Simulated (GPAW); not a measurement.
BiO in GPAW: convergence with convergence criteria

Input of the first run (convergence criteria density=0.001 energy=0.01 eigenstates=0.0001); the others differ in this setting and in those tied to it:

run.py

```python
from ase.dft.bandgap import bandgap
from ase.io import read, write
from ase.units import GPa
from gpaw import GPAW, PW

atoms = read('BiO.xyz')

calc = GPAW(mode=PW(800),
            xc='PBE',
            kpts={'size': (5, 5, 5), 'gamma': True},
            occupations={'name': 'fermi-dirac', 'width': 0.05},
            nbands=20,
            convergence={'density': 0.001, 'energy': 0.01, 'eigenstates': 0.0001},
            maxiter=100,
            txt='gpaw.txt')
atoms.calc = calc
energy = atoms.get_potential_energy()
forces = atoms.get_forces()
stress = atoms.get_stress()
calc.write('gs.gpw')
write('result.traj', atoms)
print(f'Energy: {energy:.6f} eV')
print('Forces (eV/A):')
print(forces.round(4))
print('Stress (GPa):', (stress / GPa).round(3))
print('Fermi level:', round(calc.get_fermi_level(), 4), 'eV')
print(f'Gap: {bandgap(calc)[0]:.4f} eV, direct: {bandgap(calc, direct=True)[0]:.4f} eV')
```

The input BiO.xyz:

```xyz
2
Lattice="1.9998985427 1.1546419620 3.1223286876 -1.9998985427 1.1546419620 3.1223286876 0.0000000000 -2.3092839240 3.1223286876" Properties=species:S:1:pos:R:3 pbc="T T T"
Bi     0.0000000000      0.0000000000      0.0681167226
O      0.0000000000      0.0000000000      2.5078044446
```

Potentials or basis: GPAW PAW data sets (gpaw-data 1.2.1), pw.

Launch:

```console
$ OMP_NUM_THREADS=1 python run.py
```

The cell comes from a database or a generator and needn't be the stable form of this composition.

Hardware: 1 thread of Arm Neoverse V2 (shared host).

```
                        convergence criteria  energy less the tightest run, at zero smearing (meV/atom)  largest force (eV/Å)  SCF cycles  CPU time (s)  peak memory (GiB)
density=0.001 energy=0.01 eigenstates=0.0001                                                       0.00                 0.010           7            11               0.17
                                     default                                                       0.00                 0.014           9            14               0.17
                  density=1e-05 energy=1e-05                                                       0.00                 0.014          11            16               0.17
                 density=1e-05 forces=0.0001                                                       0.00                 0.014          12            16               0.17
density=1e-06 energy=1e-06 eigenstates=1e-10                                                       0.00                 0.014          12            18               0.17
```

Against the tightest run, the energy stays within 1 meV/atom from density=0.001 energy=0.01 eigenstates=0.0001 on; the largest force stays within 0.005 eV/Å from density=0.001 energy=0.01 eigenstates=0.0001 on. The tightest run that finished is the yardstick and may itself not be fully converged.

Caveat, for the tightest run too: the k mesh is coarse (spacing up to 0.39 Å⁻¹), so the values aren't converged; spin-orbit coupling is left out, which moves the levels of the heavy elements; an odd number of electrons without spin polarisation forces a metal; a magnetic or distorted state may lie lower.
